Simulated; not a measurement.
IF7 (Aea2) from a database structure at its r2SCAN+rVV10 geometry, run in a PAW code at 3 levels of theory. No magnetic order and no zero-point or thermal motion.

The PBE+SOC input:
```yaml
crystal:
  lattice:
    - [8.7945390245, 0.0, 0.0]
    - [0.0, 4.2258782633, 2.9649943406]
    - [0.0, -4.2258782633, 2.9649943406]
  atoms:
    - { symbol: I, position: [0.0, 0.3671928422, 0.3671928422] }
    - { symbol: I, position: [0.5, 0.8671928422, 0.8671928422] }
    - { symbol: F, position: [0.104320258, 0.0940055092, 0.4590684966] }
    - { symbol: F, position: [0.6004710092, 0.2022375464, 0.042283145] }
    - { symbol: F, position: [0.8995289908, 0.7022375464, 0.542283145] }
    - { symbol: F, position: [0.6676413784, 0.7293724484, -0.0179033303] }
    - { symbol: F, position: [0.3323586216, -0.0179033303, 0.7293724484] }
    - { symbol: F, position: [0.1676413784, 0.4820966697, 0.2293724484] }
    - { symbol: F, position: [0.8323586216, 0.2293724484, 0.4820966697] }
    - { symbol: F, position: [0.604320258, 0.9590684966, 0.5940055092] }
    - { symbol: F, position: [0.0, 0.0519423424, 0.0519423424] }
    - { symbol: F, position: [0.1004710092, 0.542283145, 0.7022375464] }
    - { symbol: F, position: [0.5, 0.5519423424, 0.5519423424] }
    - { symbol: F, position: [0.395679742, 0.5940055092, 0.9590684966] }
    - { symbol: F, position: [0.895679742, 0.4590684966, 0.0940055092] }
    - { symbol: F, position: [0.3995289908, 0.042283145, 0.2022375464] }
kpoints:
  mp_grid: { grid: [4, 6, 6] }
  band_path:
    path:
      - [0.0, 0.0, 0.0]
      - [0.0, 0.5, -0.5]
      - [0.0, 0.6269295518, -0.3730704482]
      - [0.0, 0.3730704482, 0.3730704482]
      - [0.5, 0.0, 0.0]
      - [0.5, 0.3730704482, 0.3730704482]
      - [0.5, 0.6269295518, -0.3730704482]
      - [0.5, 0.5, -0.5]
      - [0.0, 0.5, 0.0]
      - [0.479167, -0.104167, -0.354167]
    npoints: 1
hamiltonian:
  xc: pbe
scf:
  occupations: { method: fixed }
  n_extra_bands: 16
magnetization:
  noncollinear: true
  spin_orbit: true
output:
  forces: true
  stress: true
  eigenvalues: true
```

Main results, then, where recorded, the levels near the gap in eV from the Fermi energy (columns number the bands from 0), one row a point of the path (Γ, Y, F₀, Δ₀, Z, B₀, G₀, T, S, (0.479, -0.104, -0.354)):
```
Crystal: 16 atoms, lattice volume = 220.386 Å³
Symmetry: 4 space group operations + 4 with time reversal
Magnetic group: BNS 41.212 (UNI 310)
```
```
Basis set: ecut = 420 eV, 4315 PW (Γ)
k-points: 39 of 144 (time reversal used)
SCF 1 converged in 10 iterations: F = -26330.273410 eV  dr2 = 7.04e-8
Free energy (F): -26330.273410 eV
Fermi energy:    1.015861 eV
--- Forces (eV/Å), atoms counted from 1 ---
  atom   1  I       0.00000      0.00000      0.04377
  atom   2  I       0.00000      0.00000      0.04377
  atom   3  F       0.32524    -0.53132    -0.18416
  atom   4  F       0.31076      0.22168      0.51093
  atom   5  F     -0.31076      0.22168      0.51093
  atom   6  F       0.62697    -0.45063    -0.02023
  atom   7  F     -0.62697      0.45063    -0.02023
  atom   8  F       0.62697      0.45063    -0.02023
  atom   9  F     -0.62697    -0.45063    -0.02023
  atom  10  F       0.32524      0.53132    -0.18416
  atom  11  F       0.00000      0.00000    -0.65685
  atom  12  F       0.31076    -0.22168      0.51093
  atom  13  F       0.00000      0.00000    -0.65685
  atom  14  F     -0.32524    -0.53132    -0.18416
  atom  15  F     -0.32524      0.53132    -0.18416
  atom  16  F     -0.31076    -0.22168      0.51093
--- Stress (GPa, compression-positive) ---
        6.888933       0.000000       0.000000
        0.000000       6.991240       0.000000
        0.000000       0.000000       6.950281
  P = ⅓ Tr σ = 6.9435 GPa (69.435 kbar)
```

The PBE+SOC gap is indirect, 2.03 eV (k = (0.479, -0.104, -0.354) to Γ), below the direct gap of 2.12 eV at Γ.

HSE06. Against the first input these blocks differ (the band path and keys that only write files left aside):
```yaml
kpoints:
  mp_grid: { grid: [2, 4, 4] }
hamiltonian:
  xc: hse06
scf:
  occupations: { method: fixed }
  n_extra_bands: 8
```
(magnetization left out)

```
Basis set: ecut = 420 eV, 4315 PW (Γ)
k-points: 14 of 32 (time reversal used)
SCF 1 stopped early in 5 iterations: F = -26324.324635 eV  dr2 = 2.99e-4
Exchange kernel: α = 0.2500, screened, ω = 0.2079 Å⁻¹, Wigner–Seitz truncation, v(0) = 1044.2680 eV·Å³, q-mesh 2×4×4
SCF 2 stopped early in 8 iterations: F = -26329.327411 eV  dr2 = 1.06e-5
hybrid outer 1: dexx = +5.829e-2 eV, tail = 5.46e-4 eV
SCF 3 converged in 7 iterations: F = -26329.328580 eV  dr2 = 7.19e-10
hybrid outer 2: dexx = +4.013e-6 eV, tail = 1.21e-7 eV, Δε = 7.07e-3 eV, ΔF = 3.39e-2 eV/Å
SCF 4 converged in 3 iterations: F = -26329.328581 eV  dr2 = 2.34e-10
hybrid outer 3: dexx = +3.940e-9 eV, tail = 6.08e-10 eV, Δε = 4.64e-5 eV, ΔF = 9.59e-5 eV/Å
Free energy (F): -26329.328581 eV
Fermi energy:    -0.853923 eV
--- Forces (eV/Å), atoms counted from 1 ---
  atom   1  I       0.00000      0.00000    -0.02277
  atom   2  I       0.00000      0.00000    -0.02277
  atom   3  F     -0.21687      0.37997      0.13128
  atom   4  F     -0.21672    -0.16478    -0.37318
  atom   5  F       0.21672    -0.16478    -0.37318
  atom   6  F     -0.36997      0.27282      0.02609
  atom   7  F       0.36997    -0.27282      0.02609
  atom   8  F     -0.36997    -0.27282      0.02609
  atom   9  F       0.36997      0.27282      0.02609
  atom  10  F     -0.21687    -0.37997      0.13128
  atom  11  F       0.00000      0.00000      0.45440
  atom  12  F     -0.21672      0.16478    -0.37318
  atom  13  F       0.00000      0.00000      0.45440
  atom  14  F       0.21687      0.37997      0.13128
  atom  15  F       0.21687    -0.37997      0.13128
  atom  16  F       0.21672      0.16478    -0.37318
--- Stress (GPa, compression-positive) ---
       -0.433809       0.000000       0.000000
        0.000000      -0.440226       0.000000
        0.000000       0.000000      -0.752320
  P = ⅓ Tr σ = -0.5421 GPa (-5.421 kbar)
```
```tsv
band_61	band_62	band_63	band_64	band_65	band_66	band_67	band_68
-0.833	-0.800	-0.759	-0.118	-0.090	4.241	4.963	10.041
-0.804	-0.804	-0.760	-0.154	-0.129	4.783	5.030	9.904
-0.853	-0.844	-0.835	-0.078	-0.061	4.799	5.093	9.935
-0.853	-0.844	-0.835	-0.078	-0.061	4.799	5.093	9.935
-0.859	-0.775	-0.775	-0.096	-0.096	4.608	4.608	10.120
-0.885	-0.830	-0.830	-0.068	-0.068	4.945	4.945	10.121
-0.885	-0.830	-0.830	-0.068	-0.068	4.945	4.945	10.121
-0.832	-0.768	-0.768	-0.141	-0.141	4.906	4.906	10.104
-0.940	-0.919	-0.919	-0.001	-0.001	4.922	4.922	10.141
-0.948	-0.898	-0.885	-0.002	0.002	4.903	4.926	10.089
```

HSE06 gives an indirect gap of 4.24 eV, from k = (0.479, -0.104, -0.354) to Γ; the least direct gap is 4.33 eV at Γ. With the atoms held, the mean pressure is -0.5 GPa (compression positive). The stress of a hybrid is loosely converged here.

**Question.** In the first input these blocks are replaced (the band path and keys that only write files left aside):
```yaml
kpoints:
  mp_grid: { grid: [2, 4, 4] }
hamiltonian:
  xc: pbe0
scf:
  occupations: { method: fixed }
  n_extra_bands: 8
```
(magnetization left out)
What comes out?

**Answer.**
```
Basis set: ecut = 420 eV, 4315 PW (Γ)
k-points: 14 of 32 (time reversal used)
SCF 1 stopped early in 5 iterations: F = -26324.322582 eV  dr2 = 2.99e-4
Exchange kernel: α = 0.2500, full range, Wigner–Seitz truncation, v(0) = 12628.3267 eV·Å³, q-mesh 2×4×4
SCF 2 stopped early in 7 iterations: F = -26329.049355 eV  dr2 = 4.77e-6
hybrid outer 1: dexx = +7.552e-2 eV, tail = 6.82e-4 eV
SCF 3 converged in 6 iterations: F = -26329.051285 eV  dr2 = 2.80e-9
hybrid outer 2: dexx = +7.725e-6 eV, tail = 2.88e-7 eV, Δε = 6.15e-3 eV, ΔF = 2.99e-2 eV/Å
SCF 4 converged in 2 iterations: F = -26329.051287 eV  dr2 = 1.02e-9
hybrid outer 3: dexx = +7.810e-9 eV, tail = 2.63e-9 eV, Δε = 5.50e-5 eV, ΔF = 1.92e-4 eV/Å
Free energy (F): -26329.051287 eV
Fermi energy:    -1.264893 eV
--- Forces (eV/Å), atoms counted from 1 ---
  atom   1  I       0.00000      0.00000    -0.02137
  atom   2  I       0.00000      0.00000    -0.02137
  atom   3  F     -0.21523      0.37620      0.13027
  atom   4  F     -0.21453    -0.16352    -0.37044
  atom   5  F       0.21453    -0.16352    -0.37044
  atom   6  F     -0.36519      0.26963      0.02654
  atom   7  F       0.36519    -0.26963      0.02654
  atom   8  F     -0.36519    -0.26963      0.02654
  atom   9  F       0.36519      0.26963      0.02654
  atom  10  F     -0.21523    -0.37620      0.13027
  atom  11  F       0.00000      0.00000      0.44866
  atom  12  F     -0.21453      0.16352    -0.37044
  atom  13  F       0.00000      0.00000      0.44866
  atom  14  F       0.21523      0.37620      0.13027
  atom  15  F       0.21523    -0.37620      0.13027
  atom  16  F       0.21453      0.16352    -0.37044
--- Stress (GPa, compression-positive) ---
       -0.383654       0.000000       0.000000
        0.000000      -0.395787       0.000000
        0.000000       0.000000      -0.704831
  P = ⅓ Tr σ = -0.4948 GPa (-4.948 kbar)
```
```tsv
band_61	band_62	band_63	band_64	band_65	band_66	band_67	band_68
-0.833	-0.800	-0.760	-0.118	-0.090	5.027	5.760	10.845
-0.805	-0.805	-0.762	-0.154	-0.129	5.578	5.828	10.707
-0.854	-0.845	-0.837	-0.078	-0.062	5.595	5.892	10.738
-0.854	-0.845	-0.837	-0.078	-0.062	5.595	5.892	10.738
-0.859	-0.775	-0.775	-0.097	-0.097	5.400	5.400	10.925
-0.887	-0.831	-0.831	-0.069	-0.069	5.742	5.742	10.926
-0.887	-0.831	-0.831	-0.069	-0.069	5.742	5.742	10.926
-0.833	-0.769	-0.769	-0.142	-0.142	5.703	5.703	10.909
-0.942	-0.920	-0.920	-0.001	-0.001	5.719	5.719	10.945
-0.949	-0.900	-0.886	-0.002	0.003	5.699	5.722	10.893
```
PBE0 gives an indirect gap of 5.02 eV, from k = (0.479, -0.104, -0.354) to Γ; the least direct gap is 5.12 eV at Γ. With the atoms held, the mean pressure is -0.5 GPa (compression positive). The stress of a hybrid is loosely converged here.

Small level splittings and stresses of the hybrids carry the error of their coarser meshes.

Totals of different functionals, or with and without spin-orbit coupling, can't be compared.

Only the levels marked +SOC include spin-orbit coupling.

The meshes of the hybrids are coarse, so their gaps aren't converged to the digits shown.

Timing: 6 timed runs behind this (inputs of 16 atoms) took 17 s to 2.4 min of wall time each (median 82 s), on one NVIDIA H100 GPU, with one thread of AMD EPYC 7R13 (Zen 3). Of these: r2SCAN+rVV10 relaxation, 71 s; PBE band structure, 78 s; PBE0 single point, 2.1 min; HSE06 single point, 2.4 min. The times give a sense of scale, and aren't a controlled comparison. The hosts were shared, and the program was a development build.
